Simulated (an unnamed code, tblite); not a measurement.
## A script for CaSnF$_{6}$ (GFN2-xTB)

These are simulated results from tblite 0.8.0, not measurements. The cell began as a database structure and was relaxed with r2SCAN in plane waves (unnamed code). It may be hypothetical. All runs are without spin polarisation.

The symmetry is Fm-3m (No. 225, cubic); a = 8.427 Å in the conventional setting, 18.70 Å³ an atom. Around Ca lie 6 F at 2.24 Å; around Sn lie 6 F at 1.97 Å; around F lie 1 Sn at 1.97 Å and 1 Ca at 2.24 Å.

tblite solves periodic systems at the zone centre alone, so the script builds a cluster of 1×1×1 conventional cells (32 atoms), which folds in a coarse mesh of k points.

The script, run.py:

```python
import json
from ase import Atoms
from ase.build import make_supercell
from ase.units import Bohr, GPa, Hartree
from tblite.interface import Calculator

atoms = Atoms(['Ca', 'Sn', 'F', 'F', 'F', 'F', 'F', 'F'],
              cell=[[0.0, 4.21333271, 4.21333271], [4.21333271, 0.0, 4.21333271], [4.21333271, 4.21333271, 0.0]],
              scaled_positions=[[0.0, 0.0, 0.0], [0.5, 0.5, 0.5], [0.733588247, 0.733588247, 0.266411753], [0.733588247, 0.266411753, 0.733588247], [0.266411753, 0.266411753, 0.733588247], [0.266411753, 0.733588247, 0.733588247], [0.733588247, 0.266411753, 0.266411753], [0.266411753, 0.733588247, 0.266411753]],
              pbc=True)
cluster = make_supercell(atoms, [[-1, 1, 1], [1, -1, 1], [1, 1, -1]])
calc = Calculator('GFN2-xTB', cluster.numbers, cluster.positions / Bohr, lattice=cluster.cell[:] / Bohr, periodic=cluster.pbc)
calc.set('temperature', 0.02 / Hartree)
calc.set('max-iter', 150)
res = calc.singlepoint()
levels = res.get('orbital-energies') * Hartree
nv = round(res.get('orbital-occupations').sum() / 2)
cells = len(cluster) // len(atoms)
out = {'energy_per_cell': res.get('energy') * Hartree / cells, 'homo': levels[nv - 1], 'lumo': levels[nv],
       'stress': (-res.get('virial') * Hartree / cluster.get_volume() / GPa).tolist(), 'charges': res.get('charges')[:len(atoms)].tolist(), 'electrons': 2 * nv / cells}
json.dump(out, open('results.json', 'w'))
for key, value in out.items():
    print(key, value)
```

Command: `python run.py`.

The log:

```
------------------------------------------------------------
  cycle        total energy    energy error   density error
------------------------------------------------------------
      1     -121.8396916837  -1.2188378E+02   3.2383986E-01
      2     -118.6964318461   3.1432598E+00   2.5870114E-01
      3     -120.2446847675  -1.5482529E+00   1.8425475E-01
      4     -124.9404984321  -4.6958137E+00   3.1799289E-02
      5     -124.9088214116   3.1677020E-02   2.4624783E-02
      6     -124.8905369277   1.8284484E-02   2.3465590E-02
      7     -124.9417436200  -5.1206692E-02   2.1953029E-03
      8     -124.9409413305   8.0228958E-04   3.1902992E-03
      9     -124.9419905258  -1.0491954E-03   5.0104447E-04
     10     -124.9419860244   4.5014485E-06   5.1365958E-04
     11     -124.9420083003  -2.2275963E-05   1.6584641E-04
     12     -124.9420107857  -2.4853542E-06   4.5249964E-05
     13     -124.9420108347  -4.8978791E-08   3.5287212E-05
     14     -124.9420109482  -1.1357416E-07   1.4748086E-06
------------------------------------------------------------

energy_per_cell -849.9613226433687
homo -15.252786568762541
lumo -10.909143569558562
stress [[0.6900500880483589, -2.0542548844332072e-08, -2.054255059658699e-08], [-2.0542548869180902e-08, 0.6900500880484488, -2.0542508677943783e-08], [-2.0542550597938904e-08, -2.0542508638144957e-08, 0.6900500880484278]]
charges [0.5418605833409533, 0.7052280166838422, -0.20784738889053833, -0.207847388890535, -0.2078479199159391, -0.20784738889053433, -0.20784791991593643, -0.20784791991593954]
electrons 48.0
```

The cycle table is in hartree for the whole cluster, and the lines after it are in eV (the energy for one cell). The printed stress is in GPa and positive in compression, and the pressure is its mean diagonal.

GFN2-xTB gives a gap of 4.34 eV. On the same cell, plane-wave PBE (unnamed code, 6×6×6 k points and the special points) gives a gap of 5.80 eV and r2SCAN a gap of 6.67 eV; on shared hosts these took about 6.9 and 15 core-seconds on the 8-atom cell. Spin-orbit coupling, left out in all these runs, can cut or reorder the gap by tenths of an eV, up to about 1 eV with Pb or Bi. xTB was fitted to molecules, so gaps, charges and pressures of solids can be far off, and the gap also depends on the size of the cluster.

The same script was run on cells scaled at fixed shape and fractional coordinates:

```json
{"volume (Å³/atom)": "16.46", "energy (meV/atom)": "26.4", "pressure (GPa, positive in compression)": "3.43", "gap (eV)": "6.53"}
{"volume (Å³/atom)": "17.58", "energy (meV/atom)": "8.4", "pressure (GPa, positive in compression)": "1.79", "gap (eV)": "5.34"}
{"volume (Å³/atom)": "18.70", "energy (meV/atom)": "0.0", "pressure (GPa, positive in compression)": "0.69", "gap (eV)": "4.34"}
{"volume (Å³/atom)": "19.82", "energy (meV/atom)": "-2.1", "pressure (GPa, positive in compression)": "-0.06", "gap (eV)": "3.52"}
{"volume (Å³/atom)": "20.94", "energy (meV/atom)": "0.2", "pressure (GPa, positive in compression)": "-0.57", "gap (eV)": "2.84"}
```

A Birch-Murnaghan fit puts the minimum at 19.72 Å³/atom, 5.4 % above the given cell, with a bulk modulus of 11.1 GPa at fixed shape.

xTB was fitted mostly to molecules, and a small cluster samples few k points, so gaps, pressures and kinks along a curve can be far from a solid's.

The runs are scalar-relativistic, without spin-orbit coupling.
